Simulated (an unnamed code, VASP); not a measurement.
This is a calculation of Cu2O (Cuprite) for the unnamed code.

File input.yaml:

```yaml
crystal:
  lattice:
    - [4.26, 0.0, 0.0]
    - [0.0, 4.26, 0.0]
    - [0.0, 0.0, 4.26]
  atoms:
    - { symbol: Cu, position: [0.75, 0.25, 0.75] }
    - { symbol: Cu, position: [0.75, 0.75, 0.25] }
    - { symbol: Cu, position: [0.25, 0.75, 0.75] }
    - { symbol: Cu, position: [0.25, 0.25, 0.25] }
    - { symbol: O, position: [0.5, 0.5, 0.5] }
    - { symbol: O, position: [0.0, 0.0, 0.0] }
hamiltonian:
  xc: pbe
  pseudopotentials: { kind: paw }
kpoints:
  mp_grid: { grid: [6, 6, 6] }
scf:
  occupations: { method: gaussian, width: 0.011 }
output:
  forces: true
  stress: true
  eigenvalues: true
```

Potentials or basis: unnamed-code PAW.

Launch:

```sh
$ dft run input.yaml --threads 2 --pin off --max-ram 5632MiB --backend cpu --events-out ev --progress --plain --runs-dir out
```

Translate it to VASP 6.6.1. Potentials there: VASP PAW PBE potentials, release 64 (Cu, O).

As run (the cutoff follows the program's own potentials):

File INCAR:

```
  PREC = Accurate
  ENCUT = 520
  EDIFF = 1E-7
  ISMEAR = 0
  SIGMA = 0.011
  LREAL = F
  LASPH = T
  NELM = 80
  ALGO = Normal
  ISIF = 2
  LWAVE = F
  LCHARG = F
  GGA = PE
```

Contents of KPOINTS:

```
regular mesh
0
Gamma
  6 6 6
```

File POSCAR:

```
Cu2O
1.0
    4.2600000000      0.0000000000      0.0000000000
    0.0000000000      4.2600000000      0.0000000000
    0.0000000000      0.0000000000      4.2600000000
Cu O
4 2
Direct
    0.7500000000      0.2500000000      0.7500000000
    0.7500000000      0.7500000000      0.2500000000
    0.2500000000      0.7500000000      0.7500000000
    0.2500000000      0.2500000000      0.2500000000
    0.5000000000      0.5000000000      0.5000000000
    0.0000000000      0.0000000000      0.0000000000
```

Potentials or basis: VASP PAW PBE potentials, release 64 (Cu, O).

Launch:

```sh
$ cat potpaw_PBE.64/Cu/POTCAR potpaw_PBE.64/O/POTCAR > POTCAR
$ mpirun -np 1 vasp_std > vasp.out
```

Both were run:

|  | VASP | unnamed code | unnamed code less VASP |
| --- | --- | --- | --- |
| gap on the k mesh at the Fermi level (eV) | 0.54 | 0.53 | -0.005 |
| least direct gap on the mesh (eV) | 0.54 | 0.53 | -0.005 |
| pressure (GPa) | 4.0 | 3.2 | -0.80 |

The two sets of potentials don't hold the same shells in valence.

Caveats: the pressure holds a Pulay correction of +0.4 GPa for the finite cutoff (unnamed code). A k mesh can miss the band edges. As with any semilocal functional, this PBE gap is likely too small.

Run times:

- unnamed code: 5 s of wall time on 2 threads of an Intel Xeon at 2.5 GHz (Skylake/Cascade Lake), started by `dft run input.yaml --threads 2 --pin off --max-ram 5632MiB --backend cpu --events-out ev --progress --plain --runs-dir out`.

Each time is that of a single run on a shared host, so it is rough. A run may also have computed things that aren't shown. The unnamed code was a development build.
